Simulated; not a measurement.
A sound run on Rh (Fm-3m), total moment held at 0 μB (DFT, LDA, PAW with the program's default frozen-core files, scalar-relativistic):

```yaml
crystal:
  lattice:
    - [0.0, 1.89785, 1.89785]
    - [1.89785, 0.0, 1.89785]
    - [1.89785, 1.89785, 0.0]
  atoms:
    - { symbol: Rh, position: [0.0, 0.0, 0.0] }
magnetization:
  spin_polarized: true
  initial_magnetization: 0.0
  spin_locking: { lock_magnetization: hard }
kpoints:
  mp_grid: { grid: [15, 15, 15] }
scf:
  occupations: { method: fermi_dirac, width: 0.05 }
  lower_state_search: "off"
hamiltonian:
  xc: lda
  pseudopotentials: { kind: paw }
output:
  forces: true
  stress: true
  eigenvalues: true
```

It converged in 7 iterations. The moment is held at zero, and no site carries one. Pressure -9.73 GPa.

The input is then changed, output keys apart:

```diff
-  occupations: { method: fermi_dirac, width: 0.05 }
+  occupations: { method: fermi_dirac, width: 0.001 }
```

Task: What happens?

Result: The calculation finished and met its thresholds. Free energy -6278.6349 eV against -6278.6407 eV (not comparable, since the functional, the files or the filling changed), cell moment 0.00 μB, pressure -9.84 GPa.
```
Warning: output.stress: scf.convergence.dr2_threshold = 1e-7 eV (the SCF's general default) is looser than the 1e-10 eV advised for a printed stress (1e-10 eV for each atom of the cell: 1). What an SCF threshold leaves in a stress goes as its square root, and in the free energy as the threshold itself, and one threshold admits the most on a small cell: of the crystals measured, under no hybrid fun …
Engine: dft
Pseudopotentials: kind: paw
Pseudopotential: Rh, paw, valence charge 17, recommended cutoff 420 eV (normal), Rh.paw
Functional definition: SPW92
  exchange = slater_x
  correlation = pw_c
Crystal: 1 atoms, lattice volume = 13.671 Å³
Basis set: ecut = 420 eV, 283 PW (Γ)
Bands: 13, of which v1, the nominal top of the filled ones, is band 9 counted from 1 (8 counted from 0)
Symmetry: 48 space group operations
Space group: Fm-3m (ITA 225), of the structure as read, at distance tolerance 2.4e-5 Å
k-points: 120 of 3375
Non-local potential: Rh, projectors of the file, l = 0: 3, l = 1: 2, l = 2: 2, l = 3: 1
PAW form: soft (Blöchl's): semilocal exchange-correlation on the pseudo side does not see the compensation charge
PAW frozen core: Rh, regenerated for the run's functional, and the local potential with it (the file was generated under x = pbe(κ = 0.804, μ = 0.2195149727645171), c = pbe(β = 0.06672455060314922))
PAW one-centre angular grid: Rh, 590 points (default); XC on 64 Gauss nodes
Initial density: superposition of atomic densities (chi_scale 0.1, normalization cell)
Initial wavefunctions: pseudopotential atomic-orbital guess
Functional: x = slater, c = lda
SCF iter   1: F=—  HF=-6279.287685 eV  |F-HF|=—  |Δ(HF+E_count)|=         —  Δρ=6.44e-2 (↑6.44e-2 ↓6.44e-2)  dr2=2.08e0  dr2_m=0.00e0  M=0.000 μB ∫|m|=0.000 μB  β_m=0.30  ethr=3.10e-3  ⟨swp⟩=4.9  Hψ=8446  notcnv=0
[...]
  E_vpaw       = -273.905883  (= ΣTr[D̂ρ^β])
  E_aug_tail   = 0.000736  (compensation charges beyond the density's cutoff)
  E_ewald      = -2513.356200
  E_core_change = 0.622482  (= ΣΔE_core)
  E_smearing   = -0.000010  (= −TS)
  E_closure    = -0.000000  (closes the sum)
  Σ components = -6278.634906   (vs F -6278.634906, Δ=0.00e0)
--- Forces (eV/Å), atoms counted from 1 ---
  atom   1  Rh     0.00000000    -0.00000000     0.00000000
  max |Σ_I F_I| component: 2.63e-31 eV/Å
--- Stress (GPa, compression-positive) ---
       -9.840211      -0.000000      -0.000000
       -0.000000      -9.840211      -0.000000
       -0.000000      -0.000000      -9.840211
  P = ⅓ Tr σ = -9.8402 GPa (-98.402 kbar)
--- Band table (eV; the first three rows and the last of 240) ---
  k-point 0 ↑: bands = ["-56.5315", "-24.0501", "-24.0501", "-24.0501", "14.1313", "19.0862", "19.0862", "19.0862", "21.2285", "21.2285", "38.0096", "43.3175", "43.3175"]
  k-point 1 ↑: bands = ["-56.5265", "-24.0838", "-24.0546", "-24.0546", "14.3113", "19.0071", "19.1569", "19.1569", "21.1894", "21.1894", "38.2683", "42.4333", "43.5814"]
  k-point 2 ↑: bands = ["-56.5123", "-24.1786", "-24.0675", "-24.0675", "14.8156", "18.8281", "19.3281", "19.3281", "21.1216", "21.1216", "38.9211", "40.6843", "44.3326"]
  k-point 119 ↓: bands = ["-56.3772", "-24.5652", "-24.5310", "-24.3257", "17.1582", "18.0815", "18.6473", "21.0327", "23.1469", "31.4989", "31.5359", "33.7506", "35.3572"]
```

Of two timed runs behind this, the shorter took 1.6 s of wall time and the longer 2.1 s, on one thread of Arm Neoverse V1. Launch command: `dft run input.yaml --threads 1 --pin off --max-ram 3072MiB --backend cpu --events-out ev --progress --plain --runs-dir out`. The hosts were shared with other jobs. The program was a development build.
